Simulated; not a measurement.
Density of states of PIr2 (Fm-3m, a = 5.533 Å, b = 5.533 Å, c = 5.533 Å, α = 90.00°, β = 90.00°, γ = 90.00°), in states per eV and primitive cell, averaged over bins of 0.3 eV. Theory: DFT PBEsol, scalar-relativistic, plane waves, PAW.

Cutoff 420 eV; k points 14×14×14 on the computed 3-atom cell (Γ-centred); Gaussian smearing, width 0.10 eV; no spin polarisation.

The cell is relaxed at this level. The states (both spins) are summed by tetrahedra on a 21×21×21 mesh at the self-consistent density. Energies are bin centres; the table starts no lower than −8 eV and ends at 6 eV, or lower where the solved bands end.

It is a metal at this level.

```tsv
E − E_F (eV)	total	Ir 5d	P 3p	Ir 6s	P 3s
-7.90	2.81	0.90	1.29	0.52	0.05
-7.60	1.17	0.35	0.56	0.24	0.00
-7.30	1.11	0.54	0.45	0.10	0.00
-7.00	1.99	0.94	0.84	0.18	0.00
-6.70	3.34	1.58	1.49	0.22	0.00
-6.40	2.34	1.16	1.04	0.10	0.00
-6.10	1.76	0.90	0.78	0.05	0.00
-5.80	2.02	1.31	0.66	0.03	0.00
-5.50	1.75	1.36	0.35	0.01	0.01
-5.20	1.51	1.37	0.10	0.00	0.00
-4.90	2.95	2.67	0.12	0.03	0.03
-4.60	4.48	3.80	0.33	0.05	0.08
-4.30	2.71	2.32	0.24	0.04	0.02
-4.00	2.92	2.36	0.40	0.05	0.01
-3.70	1.45	1.26	0.10	0.05	0.00
-3.40	1.03	0.92	0.03	0.05	0.00
-3.10	2.07	1.88	0.06	0.05	0.01
-2.80	2.74	2.49	0.09	0.06	0.02
-2.50	4.85	4.41	0.13	0.17	0.01
-2.20	3.75	3.40	0.11	0.12	0.00
-1.90	3.57	3.27	0.08	0.11	0.00
-1.60	2.49	2.24	0.07	0.10	0.01
-1.30	3.43	2.93	0.10	0.14	0.12
-1.00	3.49	2.94	0.16	0.12	0.10
-0.70	2.52	2.15	0.14	0.08	0.05
-0.40	1.95	1.64	0.12	0.06	0.03
-0.10	1.10	0.84	0.11	0.05	0.02
0.20	0.69	0.47	0.09	0.04	0.02
0.50	0.61	0.38	0.08	0.05	0.04
0.80	0.53	0.31	0.07	0.05	0.05
1.10	0.49	0.27	0.06	0.05	0.06
1.40	0.61	0.33	0.05	0.08	0.11
1.70	2.14	1.44	0.37	0.12	0.14
2.00	2.90	1.91	0.61	0.17	0.12
2.30	2.34	1.29	0.54	0.22	0.18
2.60	1.88	0.93	0.46	0.20	0.17
2.90	1.30	0.59	0.37	0.12	0.12
3.20	1.08	0.44	0.35	0.10	0.08
3.50	1.01	0.36	0.38	0.10	0.06
3.80	1.16	0.36	0.50	0.11	0.04
4.10	1.22	0.37	0.53	0.13	0.06
4.40	0.98	0.26	0.35	0.19	0.09
4.70	0.85	0.15	0.18	0.28	0.13
5.00	0.84	0.11	0.13	0.31	0.12
5.30	0.92	0.12	0.12	0.34	0.10
5.60	1.32	0.19	0.13	0.59	0.06
```

The columns after the total are the main Löwdin projections on the occupied valence shells of the potentials; 1 other is left out. The rest of the total lies in those, in shells that are empty in the free atom, which aren't projected, and between the atoms.

Spin-orbit coupling is left out, which matters for the bands of heavy elements.

Cost: 1 run of about 0.64 core-minutes, on Arm Neoverse V2 (shared hosts).